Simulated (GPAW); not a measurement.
TePtSe in GPAW: convergence with k mesh

Input of the first run (k mesh 2 × 2 × 1); the others differ in this setting and in those tied to it:

File run.py:

```python
from ase import Atoms
from ase.dft.bandgap import bandgap
from ase.io import write
from ase.units import GPa
from gpaw import GPAW, PW

atoms = Atoms(['Pt', 'Te', 'Se'],
              cell=[[3.9076674072, 0.0, 0.0],
                    [-1.9538337036, 3.3841392442, 0.0],
                    [0.0, 0.0, 5.34241448]],
              scaled_positions=[[0.3333333333, 0.6666666667, 0.99248566],
                                [0.0, 0.0, 0.25261467],
                                [0.6666666667, 0.3333333333, 0.75489867]],
              pbc=True)

calc = GPAW(mode=PW(600),
            xc='PBE',
            kpts={'size': (2, 2, 1), 'gamma': True},
            occupations={'name': 'fermi-dirac', 'width': 0.05},
            nbands=26,
            convergence={'density': 1e-05, 'energy': 1e-05},
            maxiter=100,
            txt='gpaw.txt')
atoms.calc = calc
energy = atoms.get_potential_energy()
forces = atoms.get_forces()
stress = atoms.get_stress()
calc.write('gs.gpw')
write('result.traj', atoms)
print(f'Energy: {energy:.6f} eV')
print('Forces (eV/A):')
print(forces.round(4))
print('Stress (GPa):', (stress / GPa).round(3))
print('Fermi level:', round(calc.get_fermi_level(), 4), 'eV')
print(f'Gap: {bandgap(calc)[0]:.4f} eV, direct: {bandgap(calc, direct=True)[0]:.4f} eV')
```

Potentials or basis: GPAW PAW data sets (gpaw-data 1.2.1), pw.

Command:

```bash
$ OMP_NUM_THREADS=1 python run.py
```

The cell comes from a database or a generator and needn't be the stable form of this composition.

Hardware: 1 thread of Arm Neoverse V1, with other jobs on the host.

```csv
k mesh,"energy less the tightest run, at zero smearing (meV/atom)",pressure (GPa),largest force (eV/Å),SCF cycles,CPU time (s),peak memory (GiB)
2 × 2 × 1,-126.85,-0.82,0.274,12,5.7,0.16
3 × 3 × 2,-34.10,1.45,0.042,11,10,0.16
4 × 4 × 3,-20.43,1.39,0.132,11,14,0.17
5 × 5 × 3,-7.17,1.62,0.106,11,18,0.17
6 × 6 × 4,-1.07,1.67,0.228,11,32,0.19
7 × 7 × 5,-1.13,1.67,0.210,11,42,0.2
9 × 9 × 6,0.93,1.66,0.195,11,79,0.25
11 × 11 × 7,0.00,1.68,0.188,11,120,0.3
```

Against the tightest run, the energy stays within 1 meV/atom from 9 × 9 × 6 on; the pressure stays within 0.1 GPa from 5 × 5 × 3 on. Not settled before the last step: the largest force (to 0.005 eV/Å). Meshes of other sizes hit other points, so gaps and Fermi surfaces needn't settle smoothly. The tightest run that finished is the yardstick and may itself not be fully converged.

The run has no spin-orbit coupling, so splittings on Pt, Te are missing.
